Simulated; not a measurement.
# AlTlF4: one candidate structure, part 3 of 4

Where does AlTlF4 go from the start given, structure reported for this formula (I4/mcm, No. 140)?

DFT PBE, scalar-relativistic, plane waves, PAW. The steps go on from the part before.

## 4. Full relaxation

Contents of input.yaml:

```yaml
crystal:
  lattice:
    - [-2.6075824107, 2.6075824107, 6.4895115486]
    - [2.6075824107, -2.6075824107, 6.4895115486]
    - [2.6075824107, 2.6075824107, -6.4895115486]
  atoms:
    - { symbol: Al, position: [0.0, 0.0, 0.0] }
    - { symbol: Al, position: [0.5, 0.5, 0.0] }
    - { symbol: Tl, position: [0.75, 0.25, 0.5] }
    - { symbol: Tl, position: [0.25, 0.75, 0.5] }
    - { symbol: F, position: [0.2230687818, 0.2769312182, 0.5] }
    - { symbol: F, position: [0.2769312182, 0.7769312182, 0.0538624363] }
    - { symbol: F, position: [0.7769312182, 0.7230687818, 0.5] }
    - { symbol: F, position: [0.7230687818, 0.2230687818, 0.9461375637] }
    - { symbol: F, position: [0.1381198091, 0.1381198091, 0.0] }
    - { symbol: F, position: [0.3618801909, 0.3618801909, 0.0] }
    - { symbol: F, position: [0.8618801909, 0.8618801909, 0.0] }
    - { symbol: F, position: [0.6381198091, 0.6381198091, 0.0] }
basis:
  ecutwfc: 420
kpoints:
  mp_grid: { grid: [6, 6, 6] }
hamiltonian:
  xc: pbe
scf:
  occupations: { method: gaussian, width: 0.02 }
output:
  forces: true
  stress: true
  eigenvalues: true
relax:
  adjacent_minimum: "off"
  f_tol: 0.01
  max_steps: 80
  cell: { stress_tol: 0.05 }
```

Run with:

```console
$ dft run input.yaml --threads 1 --pin off --max-ram 2560MiB --backend cpu --events-out ev --progress --plain --runs-dir out
```

What it wrote:

```text
Warning: RAYON_NUM_THREADS=1 ignored (pool sized by the plan → 1); use --threads N
basis.fft_grid_basis auto: the FFT boxes are laid along the combinations [[1, 0, 1], [0, 1, 1], [0, 0, 1]] of the cell's own vectors, 5.215, 5.215 and 7.464 Å long. The dense box has 36×36×50 points. Along the cell's own vectors, as sized, it would have 50×50×50, 1.93 times as many. Of the 16 symmetry operations that the crystal satisfies within crystal.symmetry.tolerance (time reversal apart; of a slab, those that keep its plane) the dense box along the cell's own vectors carries 16, and the one as laid loses 12 of those. basis.fft_grid_basis: typed keeps the cell's own vectors: state it where this run's energies or levels are differenced outside the engine with another run's, or held beside a run that keeps those vectors.
Engine: dft, aarch64-unknown-linux-gnu
Pseudopotentials: kind: paw
Pseudopotential: Al, paw, valence charge 3, recommended cutoff 420 eV (normal), Al.paw
Pseudopotential: Tl, paw, valence charge 13, recommended cutoff 420 eV (normal), Tl.paw
Pseudopotential: F, paw, valence charge 7, recommended cutoff 420 eV (normal), F.paw
Functional definition: PBE
  parameter kappa = 0.804
  parameter beta = 0.06672455060314922
  exchange = pbe_x(kappa = kappa, mu = beta*pi^2/3)
  correlation = pbe_c(beta = beta)
Crystal: 12 atoms, lattice volume = 176.501 Å³
Basis set: ecut = 420 eV, 3493 PW (Γ), FFT grids on a1+a3, a2+a3, a3, exchange–correlation on 72×72×100 points (8 copies of the dense FFT grid, shifted against one another)
Bands: 56, of which v1, the nominal top of the filled ones, is band 44 counted from 1 (43 counted from 0)
Symmetry: 16 space group operations
Space group: I4/mcm (ITA 140), of the structure as read, at distance tolerance 5.6e-5 Å
k-points: 30 of 216
Non-local potential: Al, projectors of the file, l = 0: 2, l = 1: 2, l = 2: 1
Non-local potential: Tl, projectors of the file, l = 0: 2, l = 1: 2, l = 2: 2, l = 3: 1
Non-local potential: F, projectors of the file, l = 0: 2, l = 1: 2, l = 2: 1
PAW form: soft (Blöchl's): semilocal exchange-correlation on the pseudo side does not see the compensation charge
PAW one-centre angular grid: Al, 110 points (default); XC on 64 Gauss nodes
PAW one-centre angular grid: Tl, 590 points (default); XC on 64 Gauss nodes
PAW one-centre angular grid: F, 110 points (default); XC on 64 Gauss nodes
Initial density: superposition of atomic densities (neutral atoms: chi_scale 0, normalization atom), corrected by the library's trained network
Initial wavefunctions: pseudopotential atomic-orbital guess
Functional: x = pbe(κ = 0.804, μ = 0.2195149727645171), c = pbe(β = 0.06672455060314922)
SCF iter   1: F=—  HF=-30443.748759 eV  |F-HF|=—  |Δ(HF+E_count)|=         —  Δρ=7.26e-4  dr2=4.15e-4  ethr=1.77e-3  ⟨swp⟩=6.6  Hψ=6731  notcnv=0  defer=17
preconditioner: auto → Resta (q_TF=auto, 2.429 Å⁻¹)  ε∞=3.5  [insulator: Δε(μ)=4.258 eV  Ē_g=16.686 eV  σ=0.020 eV  W_gap=1.00  n_scr=36 (ndim 8)  ℏωp=26.2 eV  f_vac=0.055  D(μ)=0.00/eV (n_scr^D=0)  ε∞_Penn≈3.5]
SCF iter   2: F=—  HF=-30443.751355 eV  |F-HF|=—  |Δ(HF+E_count)|=   2.60e-3  Δρ=3.90e-4  dr2=1.38e-4  ethr=4.71e-7  ⟨swp⟩=2.8  Hψ=3448  notcnv=0  defer=140
SCF iter   3: F=—  HF=-30443.751881 eV  |F-HF|=—  |Δ(HF+E_count)|=   5.26e-4  Δρ=1.96e-4  dr2=3.69e-5  ethr=1.57e-7  ⟨swp⟩=2.0  Hψ=2813  notcnv=0  defer=140
SCF iter   4: F=—  HF=-30443.752125 eV  |F-HF|=—  |Δ(HF+E_count)|=   2.45e-4  Δρ=3.95e-5  dr2=4.11e-6  ethr=4.19e-8  ⟨swp⟩=2.0  Hψ=2763  notcnv=0  defer=140
SCF iter   5: F=—  HF=-30443.752126 eV  |F-HF|=—  |Δ(HF+E_count)|=   9.11e-7  Δρ=2.25e-5  dr2=8.99e-7  ethr=4.67e-9  ⟨swp⟩=2.0  Hψ=2171  notcnv=0  defer=140
SCF iter   6: F=—  HF=-30443.752127 eV  |F-HF|=—  |Δ(HF+E_count)|=   3.85e-7  Δρ=1.78e-5  dr2=3.41e-7  ethr=1.02e-9  ⟨swp⟩=2.0  Hψ=2695  notcnv=0  defer=140
SCF iter   7: F=-30443.752127 eV  HF=-30443.752127 eV  |F-HF|=1.49e-9  |Δ(HF+E_count)|=   6.11e-8  Δρ=2.44e-6  dr2=8.95e-9  ethr=1.14e-10  ⟨swp⟩=9.6  Hψ=7989  notcnv=0
SCF 1 converged in 7 iterations: F = -30443.752127 eV  dr2 = 8.95e-9
relax step   1: F+E_penalty+E_count = -30443.75212668 eV  Δ(F+E_penalty+E_count) = +0.000e0 eV  max|allowed force component| = 1.166e-2 eV/Å  Δτ_max = 0.0000 Å  P = +0.057 GPa  Ω = 176.501 Å³  (7 SCF iters, dr2 threshold 1.00e-7 eV, accepted)
Crystal: 12 atoms, lattice volume = 176.729 Å³
Initial density: handed on by an earlier stage of this run
Initial wavefunctions: those handed on with the density
iter 1 solved again at ethr=8.56e-8 eV; its pass at ethr=3.10e-3 eV (dr2=7.53e-5 eV) is discarded
SCF iter   1: F=—  HF=-30443.751301 eV  |F-HF|=—  |Δ(HF+E_count)|=         —  Δρ=3.75e-4  dr2=6.59e-5  ethr=8.56e-8  ⟨swp⟩=2.9  Hψ=6548  notcnv=0
preconditioner: auto → Resta (q_TF=auto, 2.429 Å⁻¹)  ε∞=3.5  [insulator: Δε(μ)=4.257 eV  Ē_g=16.683 eV  σ=0.020 eV  W_gap=1.00  n_scr=36 (ndim 8)  ℏωp=26.2 eV  f_vac=0.055  D(μ)=0.00/eV (n_scr^D=0)  ε∞_Penn≈3.5]
SCF iter   2: F=—  HF=-30443.751548 eV  |F-HF|=—  |Δ(HF+E_count)|=   2.47e-4  Δρ=1.90e-4  dr2=1.83e-5  ethr=7.49e-8  ⟨swp⟩=2.7  Hψ=2718  notcnv=0
SCF iter   3: F=—  HF=-30443.751547 eV  |F-HF|=—  |Δ(HF+E_count)|=   9.17e-7  Δρ=4.02e-5  dr2=2.25e-6  ethr=2.08e-8  ⟨swp⟩=2.8  Hψ=3092  notcnv=0
SCF iter   4: F=—  HF=-30443.751546 eV  |F-HF|=—  |Δ(HF+E_count)|=   5.10e-7  Δρ=1.38e-5  dr2=3.57e-7  ethr=2.56e-9  ⟨swp⟩=2.1  Hψ=2874  notcnv=0
SCF iter   5: F=—  HF=-30443.751546 eV  |F-HF|=—  |Δ(HF+E_count)|=   7.15e-8  Δρ=4.74e-6  dr2=3.05e-8  ethr=4.06e-10  ⟨swp⟩=2.0  Hψ=2360  notcnv=0
SCF iter   6: F=-30443.751546 eV  HF=-30443.751546 eV  |F-HF|=2.80e-9  |Δ(HF+E_count)|=  8.19e-10  Δρ=2.06e-6  dr2=5.22e-9  ethr=3.26e-11  ⟨swp⟩=5.5  Hψ=5542  notcnv=0
SCF 2 converged in 6 iterations: F = -30443.751546 eV  dr2 = 5.22e-9
relax step   2: F+E_penalty+E_count = -30443.75154608 eV  Δ(F+E_penalty+E_count) = +5.806e-4 eV  max|allowed force component| = 1.332e-2 eV/Å  Δτ_max = 0.0031 Å  P = -0.002 GPa  Ω = 176.729 Å³  energy of the carried Pulay correction = -7.862e-4 eV  (6 SCF iters, dr2 threshold 2.87e-8 eV, accepted)
Crystal: 12 atoms, lattice volume = 176.731 Å³
Basis set: ecut = 420 eV, 3509 PW (Γ), FFT grids on a1+a3, a2+a3, a3, exchange–correlation on 72×72×100 points (8 copies of the dense FFT grid, shifted against one another)
iter 1 solved again at ethr=1.07e-7 eV; its pass at ethr=3.10e-3 eV (dr2=9.44e-5 eV) is discarded
SCF iter   1: F=—  HF=-30443.751646 eV  |F-HF|=—  |Δ(HF+E_count)|=         —  Δρ=5.57e-4  dr2=9.57e-5  ethr=1.07e-7  ⟨swp⟩=2.9  Hψ=6636  notcnv=0
preconditioner: auto → Resta (q_TF=auto, 2.429 Å⁻¹)  ε∞=3.5  [insulator: Δε(μ)=4.252 eV  Ē_g=16.681 eV  σ=0.020 eV  W_gap=1.00  n_scr=36 (ndim 8)  ℏωp=26.2 eV  f_vac=0.055  D(μ)=0.00/eV (n_scr^D=0)  ε∞_Penn≈3.5]
SCF iter   2: F=—  HF=-30443.751907 eV  |F-HF|=—  |Δ(HF+E_count)|=   2.62e-4  Δρ=2.73e-4  dr2=2.21e-5  ethr=1.07e-7  ⟨swp⟩=2.3  Hψ=2355  notcnv=0
SCF iter   3: F=—  HF=-30443.751915 eV  |F-HF|=—  |Δ(HF+E_count)|=   7.56e-6  Δρ=3.97e-5  dr2=1.29e-6  ethr=2.51e-8  ⟨swp⟩=2.0  Hψ=2794  notcnv=0
SCF iter   4: F=—  HF=-30443.751915 eV  |F-HF|=—  |Δ(HF+E_count)|=   6.65e-7  Δρ=1.17e-5  dr2=1.55e-7  ethr=1.47e-9  ⟨swp⟩=2.0  Hψ=2951  notcnv=0
SCF iter   5: F=—  HF=-30443.751916 eV  |F-HF|=—  |Δ(HF+E_count)|=   5.43e-8  Δρ=3.20e-6  dr2=1.47e-8  ethr=1.76e-10  ⟨swp⟩=2.0  Hψ=2411  notcnv=0
SCF iter   6: F=-30443.751916 eV  HF=-30443.751916 eV  |F-HF|=3.41e-9  |Δ(HF+E_count)|=   6.80e-9  Δρ=1.99e-6  dr2=4.51e-9  ethr=1.26e-11  ⟨swp⟩=4.8  Hψ=5485  notcnv=0
SCF 3 converged in 6 iterations: F = -30443.751916 eV  dr2 = 4.51e-9
relax step   3: F+E_penalty+E_count = -30443.75191555 eV  Δ(F+E_penalty+E_count) = -3.695e-4 eV  max|allowed force component| = 1.078e-2 eV/Å  Δτ_max = 0.0068 Å  P = -0.030 GPa  Ω = 176.731 Å³  energy of the carried Pulay correction = -7.940e-4 eV  (6 SCF iters, dr2 threshold 1.11e-8 eV, accepted)
[... 12 lines left out ...]
relax step   4: F+E_penalty+E_count = -30443.75504465 eV  Δ(F+E_penalty+E_count) = -3.129e-3 eV  max|allowed force component| = 1.619e-2 eV/Å  Δτ_max = 0.0543 Å  P = -0.140 GPa  Ω = 176.192 Å³  energy of the carried Pulay correction = +1.072e-3 eV  (8 SCF iters, dr2 threshold 7.27e-9 eV, accepted)
[... 10 lines left out ...]
relax step   5: F+E_penalty+E_count = -30443.75670641 eV  Δ(F+E_penalty+E_count) = -1.662e-3 eV  max|allowed force component| = 1.626e-2 eV/Å  Δτ_max = 0.0052 Å  P = +0.089 GPa  Ω = 175.779 Å³  energy of the carried Pulay correction = +2.503e-3 eV  (5 SCF iters, dr2 threshold 1.78e-7 eV, accepted)
[... 9 lines left out ...]
relax step   6: F+E_penalty+E_count = -30443.75625746 eV  Δ(F+E_penalty+E_count) = +4.489e-4 eV  max|allowed force component| = 1.370e-4 eV/Å  Δτ_max = 0.0020 Å  P = +0.003 GPa  Ω = 175.928 Å³  energy of the carried Pulay correction = +1.987e-3 eV  (5 SCF iters, dr2 threshold 2.41e-8 eV, accepted)
Initial wavefunctions: pseudopotential atomic-orbital guess (no wavefunctions were taken with the density)
iter 1 solved again at ethr=1.24e-7 eV; its pass at ethr=3.10e-3 eV (dr2=1.09e-4 eV) is discarded
SCF iter   1: F=—  HF=-30443.753833 eV  |F-HF|=—  |Δ(HF+E_count)|=         —  Δρ=4.50e-5  dr2=5.85e-7  ethr=1.24e-7  ⟨swp⟩=4.1  Hψ=11249  notcnv=0  defer=1
preconditioner: auto → Resta (q_TF=auto, 2.431 Å⁻¹)  ε∞=3.5  [insulator: Δε(μ)=4.251 eV  Ē_g=16.697 eV  σ=0.020 eV  W_gap=1.00  n_scr=36 (ndim 8)  ℏωp=26.3 eV  f_vac=0.050  D(μ)=0.00/eV (n_scr^D=0)  ε∞_Penn≈3.5]
SCF iter   2: F=—  HF=-30443.754208 eV  |F-HF|=—  |Δ(HF+E_count)|=   3.75e-4  Δρ=2.08e-5  dr2=1.74e-7  ethr=6.64e-10  ⟨swp⟩=2.5  Hψ=3017  notcnv=0
SCF iter   3: F=—  HF=-30443.754208 eV  |F-HF|=—  |Δ(HF+E_count)|=   1.62e-7  Δρ=9.91e-6  dr2=2.66e-8  ethr=1.98e-10  ⟨swp⟩=2.1  Hψ=2262  notcnv=0
SCF iter   4: F=—  HF=-30443.754208 eV  |F-HF|=—  |Δ(HF+E_count)|=   5.55e-8  Δρ=1.24e-6  dr2=1.56e-9  ethr=3.02e-11  ⟨swp⟩=2.0  Hψ=2858  notcnv=0
SCF iter   5: F=—  HF=-30443.754208 eV  |F-HF|=—  |Δ(HF+E_count)|=  2.55e-10  Δρ=3.46e-7  dr2=2.66e-10  ethr=1.77e-12  ⟨swp⟩=2.1  Hψ=2986  notcnv=0
SCF iter   6: F=-30443.754208 eV  HF=-30443.754208 eV  |F-HF|=3.64e-12  |Δ(HF+E_count)|=  2.91e-11  Δρ=1.44e-7  dr2=6.89e-11  ethr=1.00e-12  ⟨swp⟩=5.0  Hψ=5509  notcnv=0
the search or the solves at the SCF's close seem to have found levels that the self-consistency loop had missed (the run counts 1). By its estimate they hold under 1e-12 electrons; where the run keeps them, the occupations were computed again with them
SCF 7 converged in 6 iterations: F = -30443.754208 eV  dr2 = 6.89e-11
relax step   7: F+E_penalty+E_count = -30443.75420793 eV  Δ(F+E_penalty+E_count) = +2.050e-3 eV  max|allowed force component| = 1.258e-4 eV/Å  Δτ_max = 0.0000 Å  P = -0.021 GPa  Ω = 175.928 Å³  stress off target by 2.95e-2 GPa  SCF on the basis re-selected at this cell (its energy is not comparable with the rows above)  (6 SCF iters)
basis re-selected at this cell: Δ(F+E_penalty+E_count) = +2.050e-3 eV, ΔP = -0.023 GPa vs the last step (what re-selecting the basis moved, of the pressure what is left beyond the Pulay correction that the steps carried, after the strain that the cell walked since its last selection, with what the two solves' SCF thresholds leave and, on support functions, any second-order correction that the steps lacked; it is no measure of the basis error at this ecutwfc). This SCF's stress stands 2.95e-2 GPa from its target on what of the cell is left free (relax.cell.stress_tol is 5.00e-2 GPa) and its largest allowed force component is 1.26e-4 eV/Å (relax.f_tol is 1.00e-2 eV/Å): within both
SCF converged after 6 iterations
Free energy (F): -30443.754208 eV
Harris-Foulkes:  -30443.754208 eV  (|F-HF|=3.64e-12)
Internal energy: -30443.754208 eV  (E = F + TS)
E sigma→0 (E₀):  -30443.754208 eV
Fermi energy:    5.343227 eV
--- Per-component energies (eV) ---
  E_band       = -366.351636
  E_kinetic    = 2373.430018
  E_local      = -6759.605273  (includes V_loc(G=0)·N_el)
  E_nonlocal   = 1240.741531
  E_hartree    = 2509.138518
  E_xc         = -1183.292254
  E_vxc        = -1164.602542  (∫ρ·V_xc dr)
  E_paw        = -22863.321181  (= ΣΔE_a)
  E_vpaw       = -1074.609495  (= ΣTr[D̂ρ^β])
  E_aug_tail   = 0.016893  (compensation charges beyond the density's cutoff)
  E_ewald      = -5760.862460
  E_smearing   = -0.000000  (= −TS)
  E_closure    = 0.000000  (closes the sum)
  Σ components = -30443.754208   (vs F -30443.754208, Δ=0.00e0)
--- Forces (eV/Å), atoms counted from 1 ---
  atom   1  Al    -0.00000000     0.00000000     0.00000000
  atom   2  Al    -0.00000000     0.00000000    -0.00000000
  atom   3  Tl    -0.00000000     0.00000000    -0.00000000
  atom   4  Tl     0.00000000    -0.00000000     0.00000000
  atom   5  F     -0.00005823     0.00005823     0.00000000
  atom   6  F     -0.00005823    -0.00005823     0.00000000
  atom   7  F      0.00005823    -0.00005823    -0.00000000
  atom   8  F      0.00005823     0.00005823    -0.00000000
  atom   9  F      0.00000000     0.00000000    -0.00012584
  atom  10  F      0.00000000     0.00000000     0.00012584
  atom  11  F      0.00000000     0.00000000     0.00012584
  atom  12  F     -0.00000000    -0.00000000    -0.00012584
  max |Σ_I F_I| component: 6.23e-19 eV/Å
--- Stress (GPa, compression-positive) ---
       -0.029529      -0.000000      -0.000000
       -0.000000      -0.029529       0.000000
       -0.000000       0.000000      -0.002720
  P = ⅓ Tr σ = -0.0206 GPa (-0.206 kbar)
--- Band table (eV; the first three rows and the last of 30) ---
  k-point 0: bands = ["-19.1144", "-18.4165", "-18.4165", "-18.0712", "-17.5004", "-17.4930", "-17.4701", "-17.4035", "-5.4305", "-5.2951", "-5.2891", "-5.2501", "-5.2501", "-5.1445", "-5.1445", "-5.1185", "-5.0836", "-5.0091", "-3.6655", "-2.0554", "-2.0554", "-1.2998", "-0.8357", "-0.6447", "-0.3095", "-0.3095", "-0.2228", "0.0660", "1.0650", "1.0700", "1.1487", "1.1931", "1.1931", "1.4145", "1.4145", "1.4210", "1.4826", "1.4826", "1.6200", "1.6200", "1.8554", "1.9438", "1.9438", "2.3283", "8.6429", "8.6429", "8.7043", "10.2337", "11.1755", "12.9849", "12.9849", "15.0703", "15.0703", "15.0737", "15.4674", "15.7878"]
  k-point 1: bands = ["-19.0371", "-18.4741", "-18.4269", "-18.1216", "-17.4988", "-17.4643", "-17.4613", "-17.4119", "-5.3922", "-5.2663", "-5.2607", "-5.2423", "-5.2186", "-5.1623", "-5.1468", "-5.1385", "-5.1118", "-5.0594", "-3.4553", "-2.2610", "-1.9730", "-0.9359", "-0.6390", "-0.5943", "-0.5013", "-0.4833", "-0.2617", "0.0819", "0.5060", "0.6763", "0.9883", "1.0684", "1.1801", "1.3203", "1.3470", "1.4879", "1.4950", "1.5217", "1.6605", "1.7478", "1.8774", "1.9560", "2.1765", "2.7706", "8.3479", "9.0036", "9.4961", "10.1658", "10.6827", "11.9415", "13.0862", "14.3963", "15.0188", "15.5852", "16.0796", "16.5445"]
  k-point 2: bands = ["-18.8322", "-18.5766", "-18.4472", "-18.2770", "-17.5104", "-17.4527", "-17.4252", "-17.3958", "-5.3532", "-5.2695", "-5.2244", "-5.2187", "-5.1972", "-5.1673", "-5.1574", "-5.1541", "-5.1267", "-5.0948", "-2.8978", "-2.4349", "-1.7885", "-1.1191", "-0.8454", "-0.4665", "-0.4409", "-0.4392", "-0.2028", "-0.0104", "0.1518", "0.5528", "0.8086", "0.9399", "0.9550", "1.1131", "1.2348", "1.3990", "1.4488", "1.4911", "1.7101", "1.7417", "1.8059", "2.0658", "2.7796", "3.1129", "7.8552", "8.4870", "9.7113", "10.0407", "11.6485", "12.8008", "13.2932", "13.6404", "15.1001", "15.7896", "15.9877", "16.4630"]
  k-point 29: bands = ["-19.1083", "-18.4164", "-18.4164", "-18.0712", "-17.5710", "-17.5504", "-17.4205", "-17.3296", "-5.4310", "-5.3048", "-5.3003", "-5.2558", "-5.2558", "-5.1460", "-5.1460", "-5.1209", "-5.0836", "-5.0091", "-3.6899", "-2.0439", "-2.0439", "-1.2411", "-0.8464", "-0.3562", "-0.2225", "-0.0982", "-0.0982", "0.1512", "0.5465", "0.6156", "0.8131", "0.8131", "1.0921", "1.2832", "1.2832", "1.3196", "1.3196", "1.8239", "1.8239", "1.8577", "2.2082", "2.2082", "2.2640", "2.3643", "7.7635", "8.6356", "8.6356", "9.9914", "12.3918", "12.9789", "12.9789", "15.1742", "15.1742", "15.2195", "15.7254", "16.0131"]
--- Relaxed structure (6 steps of the walk, 6 accepted, 1 SCFs on fresh bases) ---
  F+E_penalty+E_count = -30443.75420793 eV   max|allowed force component| = 1.258e-4 eV/Å   (the final SCF, on the basis selected at the relaxed cell)
  cell:  # Å, volume = 175.9279 Å³
    - [-2.6007643900014292, 2.6007643900014292, 6.5023852662753345]
    - [2.6007643900014292, -2.6007643900014292, 6.5023852662753345]
    - [2.6007643900014292, 2.6007643900014292, -6.5023852662753345]
  atoms:
    - { symbol: Al, position: [-1.6011306933757578e-19, 6.202237597548321e-21, -1.3859608911260347e-19] }
    - { symbol: Al, position: [0.5000000000000001, 0.5000000000000001, -1.3859608911260351e-19] }
    - { symbol: Tl, position: [0.75, 0.25000000000000006, 0.5] }
    - { symbol: Tl, position: [0.25000000000000006, 0.75, 0.5] }
    - { symbol: F, position: [0.2153431325011667, 0.28465686749883323, 0.5] }
    - { symbol: F, position: [0.28465686749883334, 0.7846568674988335, 0.06931373499766655] }
    - { symbol: F, position: [0.7846568674988335, 0.7153431325011669, 0.5] }
    - { symbol: F, position: [0.7153431325011667, 0.21534313250116674, 0.9306862650023334] }
    - { symbol: F, position: [0.13788783199169502, 0.13788783199169502, -1.3859608911260354e-19] }
    - { symbol: F, position: [0.36211216800830504, 0.36211216800830504, -1.385960891126034e-19] }
    - { symbol: F, position: [0.8621121680083051, 0.8621121680083051, -1.385960891126037e-19] }
    - { symbol: F, position: [0.6378878319916951, 0.6378878319916951, -1.3859608911260359e-19] }
```

Run time: 2.1 min. Hardware: 1 thread of Arm Neoverse V2, shared host; peak memory 0.51 GiB.

The steps of the relaxation:

```
step  energy from step 1 (eV/cell)  largest force component (eV/Å)  pressure (GPa)  volume (Å³)
   1                        0.0000                          0.0117            0.06       176.50
   2                        0.0006                          0.0133            0.00       176.73
   3                        0.0002                          0.0108           -0.03       176.73
   4                       -0.0029                          0.0162           -0.14       176.19
   5                       -0.0046                          0.0163            0.09       175.78
   6                       -0.0041                          0.0001            0.00       175.93
   7                       -0.0021                          0.0001           -0.02       175.93
```

Step 1 is the start. Step 7 repeats the geometry before it on a plane-wave basis chosen anew for that cell, so its energy need not be comparable with the rows above.

Lengths and angles in the start's conventional setting:

|  | before | after | change |
| --- | --- | --- | --- |
| a (Å) | 5.215 | 5.202 | -0.3 % |
| b (Å) | 5.215 | 5.202 | -0.3 % |
| c (Å) | 12.979 | 13.005 | +0.2 % |
| volume (Å³/atom) | 14.71 | 14.66 | -0.3 % |
| shortest distance (Å) | 1.793 | 1.793 | 0.0 % |
| space group (0.01 Å) | I4/mcm | I4/mcm | same |

The run keeps the 16 symmetry operations of the start, so it could not have lowered the symmetry.

(Part 3 of 4 ends here.)
